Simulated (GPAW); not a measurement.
# HgS (P3_221) in GPAW: single point with LDA

Aim: the single point of HgS with LDA.

All numbers are computed with GPAW 26.7.0; they aren't measurements. Logs are shortened: lines on timing, memory, paths and dates and some standing lists are left out, and cuts for length are marked. The log counts tension as positive stress, the text compression.

## (1) The crystal as given

Symmetry: P3_221, No. 154, trigonal system. Conventional cell: a = 4.145 Å, b = 4.145 Å, c = 9.496 Å, α = 90.00°, β = 90.00°, γ = 120.00°. Hg (site symmetry 2) has 2 S at 2.37 Å as nearest neighbours. S (site symmetry 2) is surrounded by 2 Hg at 2.37 Å.

Measurements of this composition are mostly on another form, of space group No. 152.

## (2) Single point, LDA

The input, run.py:

```python
from ase import Atoms
from ase.dft.bandgap import bandgap
from ase.io import write
from ase.units import GPa
from gpaw import GPAW, PW

atoms = Atoms(['Hg', 'Hg', 'Hg', 'S', 'S', 'S'],
              cell=[[4.145, 0.0, 0.0],
                    [-2.0725, 3.5896752987, 0.0],
                    [0.0, 0.0, 9.496]],
              scaled_positions=[[0.2802, 0.2802, 0.0],
                                [0.0, 0.7198, 0.3333333333],
                                [0.7198, 0.0, 0.6666666667],
                                [0.5111, 0.5111, 0.5],
                                [0.0, 0.4889, 0.8333333333],
                                [0.4889, 0.0, 0.1666666667]],
              pbc=True)

calc = GPAW(mode=PW(450),
            xc='LDA',
            kpts={'size': (6, 6, 3), 'gamma': True},
            occupations={'name': 'fermi-dirac', 'width': 0.05},
            nbands=44,
            maxiter=120,
            txt='gpaw.txt')
atoms.calc = calc
energy = atoms.get_potential_energy()
forces = atoms.get_forces()
stress = atoms.get_stress()
calc.write('gs.gpw')
write('result.traj', atoms)
print(f'Energy: {energy:.6f} eV')
print('Forces (eV/A):')
print(forces.round(4))
print('Stress (GPa):', (stress / GPa).round(3))
print('Fermi level:', round(calc.get_fermi_level(), 4), 'eV')
print(f'Gap: {bandgap(calc)[0]:.4f} eV, direct: {bandgap(calc, direct=True)[0]:.4f} eV')
```

Potentials or basis: the program's PAW data sets (release 1.2.1) made for this functional, pw.

Started as:

```
OMP_NUM_THREADS=1 python run.py
```

gpaw.txt:

```text
__  _  _
 | _ |_)|_||  |
 |__||  | ||/\| - 26.7.0

Input parameters:
  mode=PW(ecut=450.00000000000006),
  kpts=MonkhorstPack(size=(6, 6, 3), gamma=True),
  maxiter=120,
  nbands=44,
  occupations=Occupations(name='fermi-dirac', width=0.05),
  xc=XC(name='LDA')

Diagonalizing LCAO Hamiltonian
Converting LCAO to pw mode

         S

                  Hg
               S

         Hg

                S

             Hg

Atoms  # Å, Bohr magnetons
|   | symbol |         x |        y |        z |    initial magnetic moments |
|---|--------|-----------|----------|----------|-----------------------------|
| 0 |     Hg |  0.580714 | 1.005827 | 0.000000 | ( 0.0000,  0.0000,  0.0000) |
| 1 |     Hg | -1.491785 | 2.583848 | 3.165333 | ( 0.0000,  0.0000,  0.0000) |
| 2 |     Hg |  2.983571 | 0.000000 | 6.330667 | ( 0.0000,  0.0000,  0.0000) |
| 3 |      S |  1.059255 | 1.834683 | 4.748000 | ( 0.0000,  0.0000,  0.0000) |
| 4 |      S | -1.013245 | 1.754992 | 7.913333 | ( 0.0000,  0.0000,  0.0000) |
| 5 |      S |  2.026490 | 0.000000 | 1.582667 | ( 0.0000,  0.0000,  0.0000) |

Unit cell  # Å
| periodic |         x |        y |        z |  lengths |     angles |
|----------|-----------|----------|----------|----------|------------|
|      yes |  4.145000 | 0.000000 | 0.000000 | 4.145000 |  90.000000 |
|      yes | -2.072500 | 3.589675 | 0.000000 | 4.145000 |  90.000000 |
|      yes |  0.000000 | 0.000000 | 9.496000 | 9.496000 | 120.000000 |

Number of symmetries: 2
Symmetry operations  # r_c * U_cc + t_c -> r_c
|   | kind |            matrix            |
|---|------|------------------------------|
| 0 |  E   |  1, 0, 0,  0, 1, 0,  0, 0, 1 |
| 1 |  C2  |  0, 1, 0,  1, 0, 0,  0, 0,-1 |

BZ-sampling:
  Number of BZ points: 108
  Number of IBZ points: 34

  Monkhorst-Pack size: [6, 6, 3]
  Monkhorst-Pack shift: [0.08333333333333333, 0.08333333333333333, 0.0]

K-points  # in reciprocal-cell coordinates
|     |                                coordinates |     weight |
|-----|--------------------------------------------|------------|
|   0 | (  0.00000000,   0.00000000,   0.00000000) | 0.00925926 |
|   1 | (  0.00000000,   0.00000000,   0.33333333) | 0.01851852 |
|   2 | (  0.16666667,  -0.16666667,  -0.33333333) | 0.01851852 |
|   3 | (  0.16666667,  -0.16666667,   0.00000000) | 0.01851852 |
|   4 | (  0.16666667,  -0.16666667,   0.33333333) | 0.01851852 |
|   5 | (  0.16666667,   0.00000000,  -0.33333333) | 0.03703704 |
|   6 | (  0.16666667,   0.00000000,   0.00000000) | 0.03703704 |
|   7 | (  0.16666667,   0.00000000,   0.33333333) | 0.03703704 |
|   8 | (  0.16666667,   0.16666667,   0.00000000) | 0.01851852 |
|   9 | (  0.16666667,   0.16666667,   0.33333333) | 0.03703704 |
| ... |                                            |            |
|  33 | (  0.50000000,   0.50000000,   0.33333333) | 0.01851852 |

Plane wave coefficients: 3087
Cutoff: 450.00000000000006 eV

Spin-components: 1 (collinear spins)
Bands:           44
Projectors:      33
Spin-degeneracy: 2
Datatype:        complex128

Parallelization:
  kpt:    1
  domain: 1
  band:   1

Density:
  Valence electrons: 72.0
  Components: 1
  Grid points: [21 21 48]
  Charge: 0.0  # |e|

Potential:
  Grid points: [21 21 48]

species:
  Hg:
    name:    Mercury
    Z:       80.0
    valence: 18
    core:    62
    charge:  0.0  # [|e|]
    compensation charges:
      type: gauss
      rc: 0.41  # [Å]
      lmax: 2
    cutoffs:
      filter: 2.17  # [Å]
      core: 2.06  # [Å]
    projectors
    | kind |    occ | energy [eV] | rcut [Å] |
    |------|--------|-------------|----------|
    |   6s |  2.000 |      -7.094 |    1.307 |
    |   5p |  6.000 |     -66.817 |    1.291 |
    |   6p |  0.000 |      -1.195 |    1.291 |
    |   5d | 10.000 |     -10.099 |    1.302 |
    |    s |        |      20.118 |    1.307 |
    |    d |        |      17.112 |    1.302 |

    Using partial waves for Hg as LCAO basis

  S:
    name:    Sulfur
    Z:       16.0
    valence: 6
    core:    10
    charge:  0.0  # [|e|]
    compensation charges:
      type: gauss
      rc: 0.24  # [Å]
      lmax: 2
    cutoffs:
      filter: 1.77  # [Å]
      core: 1.66  # [Å]
    projectors
    | kind |    occ | energy [eV] | rcut [Å] |
    |------|--------|-------------|----------|
    |   3s |  2.000 |     -17.278 |    0.974 |
    |   3p |  4.000 |      -7.106 |    0.979 |
    |    s |        |       9.933 |    0.974 |
    |    p |        |      20.105 |    0.979 |
    |    d |        |       0.000 |    0.900 |

    Using partial waves for S as LCAO basis

Reference energy: -1631068.635068  # eV

eigensolver:
  PPCG
  Converge bands: occupied
  niter=2

density mixing:
  MSR1-Mixer
  Pratt-step length: 0.05
  Maximum mixing coefficient: 0.75
  Old densities: 10
  SVD Regularization: 0.005
  Good broyden scale: 1.0
  Trust region scale: 1.0
  Backstep threshold: 4.0
  History deletion threshold: 6.0
  Fourier metric: weight=20.0, sigma=0.015

occupation numbers:
  Fermi-Dirac:
    width: 0.0500  # eV

poisson solver:
  ecut: 3600.0000000000005  # eV

xc functional:
  name: None

convergence criteria:
- Maximum [total energy] change in last 3 cyles: 0.0005 eV / valence electron
- Maximum integral of absolute [dens]ity change: 0.0001 electrons / valence electron
- Maximum integral of absolute [eigenst]ate change: 4e-08 eV^2 / valence electron
maximum number of iterations: 120

SCF iterations
|iter     | |      energy | eigst |  dens |
|---------|-|-------------|-------|-------|
|iter:   1| |  -21.495691 | -0.00 |       |
|iter:   2| |  -21.212355 | -1.43 | -1.30 |
|iter:   3| |  -20.177651 | -1.18 | -1.35 |
|iter:   4| |  -20.175163 | -2.29 | -1.76 |
|iter:   5| |  -20.187187c| -2.95 | -2.16 |
|iter:   6| |  -20.189024c| -3.92 | -2.94 |
|iter:   7| |  -20.189073c| -4.38 | -3.39 |
|iter:   8| |  -20.189042c| -5.05 | -3.52 |
|iter:   9| |  -20.189048c| -5.85 | -4.20c|
|iter:  10| |  -20.189048c| -6.80 | -4.78c|
|iter:  11| |  -20.189049c| -7.48c| -5.19c|

Converged in 11 steps
Energy contributions relative to reference atoms: (reference = -1631068.635068)

Energy contributions:
  Kinetic:          74.982767
  Coulomb:         -61.475383
  Zero:             -6.543721
  External:          0.000000
  Xc:              -27.152712
  Entropy:          -0.000000
  Spinorbit:         0.000000
  ----------------------------
  Free energy:     -20.189049
  Extrapolated:    -20.189049

dipole moment: (-13.853977, -23.995793, -33.044437)  # |e|*Ang

Fermi level: 5.196
Eigenvalues  # (at kpt = [0.000, 0.000, 0.000])
| band index |      eig [eV] | occ [0-2] |
|------------|---------------|-----------|
|          0 |       -58.501 |     2.000 |
|        ... |               |           |
|         28 |         0.256 |     2.000 |
|         29 |         2.583 |     2.000 |
|         30 |         3.047 |     2.000 |
|         31 |         3.047 |     2.000 |
|         32 |         3.064 |     2.000 |
|         33 |         4.145 |     2.000 |
|         34 |         4.463 |     2.000 |
|         35 |         4.463 |     2.000 |
|         36 |         5.807 |     0.000 |
|         37 |         7.668 |     0.000 |
|         38 |         7.668 |     0.000 |
|         39 |         9.303 |     0.000 |
|         40 |         9.303 |     0.000 |
|         41 |         9.968 |     0.000 |
|         42 |        10.932 |     0.000 |
|         43 |        10.932 |     0.000 |

Gap: 1.311 eV
Transition (v -> c):
  (s=0, k=1, n=35, [0.00, 0.00, 0.33]) -> (s=0, k=0, n=36, [0.00, 0.00, 0.00])
Direct/indirect transitions are different
Direct gap: 1.344 eV
Transition at: (s=0, k=0, n=35, [0.00, 0.00, 0.00])

Forces  # eV/Ang
|        x |        y |        z |
|----------|----------|----------|
| -0.00038 | -0.00066 |  0.00000 |  # Hg   0
| -0.00024 |  0.00073 |  0.00019 |  # Hg   1
|  0.00075 |  0.00015 | -0.00019 |  # Hg   2
| -0.05881 | -0.10187 |  0.00000 |  # S    3
| -0.05883 |  0.10196 | -0.00083 |  # S    4
|  0.11772 |  0.00003 |  0.00083 |  # S    5

Stress tensor  # eV/Ang^3
|         x |        y |         z |
|-----------|----------|-----------|
|  0.010896 | 0.000000 | -0.000000 |
|  0.000000 | 0.010896 |  0.000000 |
| -0.000000 | 0.000000 |  0.011862 |

# Writing to gs.gpw (mode='')
```

Run time: 93 s. Hardware: 1 thread of Arm Neoverse V2, shared host; peak memory 0.26 GiB.

Results:

```
Free energy            : -20.1890 eV
Pressure               : -1.8 GPa
Largest force          : 0.118 eV/Å
Band gap on the k mesh : 1.31 eV, indirect (least direct gap 1.34 eV)
```

Forces in eV/Å, atoms in the order of the input:
```
Hg   0.000 -0.001  0.000
Hg   0.000  0.001  0.000
Hg   0.001  0.000  0.000
S   -0.059 -0.102  0.000
S   -0.059  0.102 -0.001
S    0.118  0.000  0.001
```

Levels at points of the mesh, in eV from the valence-band top:
```tsv
k point	band 32	band 33	band 34	band 35	band 36	band 37	band 38	band 39	band 40
(0.00, 0.00, 0.00)	-1.45	-1.43	-0.35	-0.03	-0.03	1.31	3.17	3.17	4.81
(0.50, 0.00, 0.00)	-2.57	-2.07	-1.14	-0.77	-0.68	1.63	2.88	2.94	3.22
(0.50, 0.50, 0.00)	-2.57	-2.07	-1.14	-0.77	-0.68	1.63	2.88	2.94	3.22
```

Caveat: the cutoff is short for stress and forces, so pressures can be off by a GPa or more; spin-orbit coupling is left out, which moves the levels of the heavy elements; an odd mesh through Γ misses points on the zone boundary, where band edges often lie.
